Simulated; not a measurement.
A surface is cut from this relaxed crystal of LiRhO₂:

```cif
data_structure
_symmetry_space_group_name_H-M 'P 1'
_symmetry_Int_Tables_number 1
_cell_length_a 5.0463
_cell_length_b 5.0463
_cell_length_c 5.0463
_cell_angle_alpha 35.521
_cell_angle_beta 35.521
_cell_angle_gamma 35.521
_cell_volume 38.77
loop_
_atom_site_label
_atom_site_type_symbol
_atom_site_fract_x
_atom_site_fract_y
_atom_site_fract_z
_atom_site_occupancy
Li1 Li 0.50000 0.50000 0.50000 1
Rh1 Rh 0.00000 0.00000 0.00000 1
O1 O 0.25761 0.25761 0.25761 1
O2 O 0.74239 0.74239 0.74239 1
```

Miller indices refer to the conventional cell of R-3m (No. 166), a = 3.079 Å, b = 3.079 Å, c = 14.169 Å, α = 90.00°, β = 90.00°, γ = 120.00°. The bulk's gap is 1.34 eV.

All numbers below come from DFT PBE, scalar-relativistic, plane waves, PAW. Cutoff 420 eV, Gaussian smearing of 0.05 eV, no spin polarisation. A dipole correction acts along the normal.

This cut of an insulator is polar or leaves open shells, so the slab is metallic here; real surfaces compensate by reconstruction or adsorbates. The slab's middle planes relax by over 3 % too, so it holds no bulk-like region.

A relaxed slab with low-index faces, about a nanometre thick, has these properties:

```yaml
Surface_energy_mean_of_both_faces: 1.54 J/m²
Gap_of_the_slab_on_the_mesh: none (metal or semimetal)
Work_function: 6.69 eV (top), 2.98 eV (bottom)
Dipole_of_the_slab_along_+c_per_cell: -0.17 e·Å
```

Q: Which low-index plane was cut, and which atoms end it?

A: The (001) plane, with O in the top plane and Li in the bottom one as cut, before relaxation. The planes from bottom to top: Li, O, Rh, O, Li, O, Rh, O, Li, O, Rh, O.

An odd mesh misses points on the zone edge, so a gap read on it can be too wide. Spin polarisation was left out, and a magnetic state may lie lower. In some of the runs charge leaks into the vacuum, so their work functions can be off. Gaps are read on the k points sampled, so a band crossing between them can be missed.

Wall times, where recorded: PBE single point (2 runs, 4 to 12 atoms), 8.7 to 24 s each; PBE cell relaxation (4 atoms), 18 s; PBE relaxation (12 atoms), 3.8 min. They ran on one thread (processor not recorded). Launch command of the longest: `dft run input.yaml --threads 1 --pin off --max-ram 3072MiB --backend cpu --events-out ev --progress --plain --runs-dir out`. The times give a sense of scale, and aren't a controlled comparison. The program was a development build.
